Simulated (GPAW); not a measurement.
The system is SnO.

```xyz
4
Lattice="3.8137 0.0000 0.0000 0.0000 3.8137 0.0000 0.0000 0.0000 4.8869" Properties=species:S:1:pos:R:3 pbc="T T T"
Sn    1.9068    0.0000    3.7367
Sn    0.0000    1.9068    1.1503
O     0.0000    0.0000    0.0000
O     1.9068    1.9068    0.0000
```

The cell is a database's computed one.

```yaml
Program: GPAW 26.7.0
Task: relaxation of cell and atoms
Functional: PBEsol
Dispersion: D3
Potentials_or_basis: PAW data sets generated in the run's folder for this functional
Cutoff: 800 eV
Basis: pw
k_mesh: 5 × 5 × 4
Occupations: fermi-dirac, width 0.05 eV
Spin: no spin polarisation
```

At the start: pressure -2.2 GPa; volume 17.77 Å³/atom.

Question: Where does the relaxation end?

Answer: Over 12 steps the energy falls by 9.2 meV/atom and the volume is 16.46 Å³/atom (-7.4 %); space group P4/nmm (No. 129, to 0.05 Å).

Step by step:
| step | energy change (eV) | largest force (eV/Å) | pressure (GPa) | volume (Å³) |
| --- | --- | --- | --- | --- |
| 1 | 0.0000 | 0.0240 | -2.17 | 71.08 |
| 2 | -0.0023 | 0.0525 | -1.97 | 70.89 |
| 3 | -0.0155 | 0.3000 | 0.26 | 68.82 |
| 4 | -0.0178 | 0.2646 | 0.37 | 68.49 |
| 5 | -0.0231 | 0.0218 | 0.13 | 67.47 |
| 6 | -0.0238 | 0.0314 | -0.01 | 67.31 |
| 7 | -0.0255 | 0.1202 | -0.23 | 66.93 |
| 8 | -0.0283 | 0.1985 | -0.41 | 66.41 |
| 9 | -0.0324 | 0.2190 | -0.49 | 65.86 |
| 10 | -0.0355 | 0.1354 | -0.35 | 65.67 |
| 11 | -0.0368 | 0.0360 | -0.11 | 65.77 |
| 12 | -0.0369 | 0.0018 | -0.01 | 65.83 |

Final structure:
```
Sn O
1.0
     3.77793    0.00000    0.00000
     0.00000    3.77793    0.00000
     0.00000    0.00000    4.61213
Sn O
2 2
Cartesian
  1.8890 0.0000 3.4592
  0.0000 1.8890 1.1529
  0.0000 0.0000 0.0000
  1.8890 1.8890 0.0000
```

Caveat: the real-space grid changes only in steps as the cell moves; pairwise dispersion overbinds metals, which lowers pressure and volume.

Time and hardware: the PBEsol+D3 cell relaxation behind this (4 atoms in its input) took 6 min on one thread of Arm Neoverse V1. The host was shared, so the time is rough.
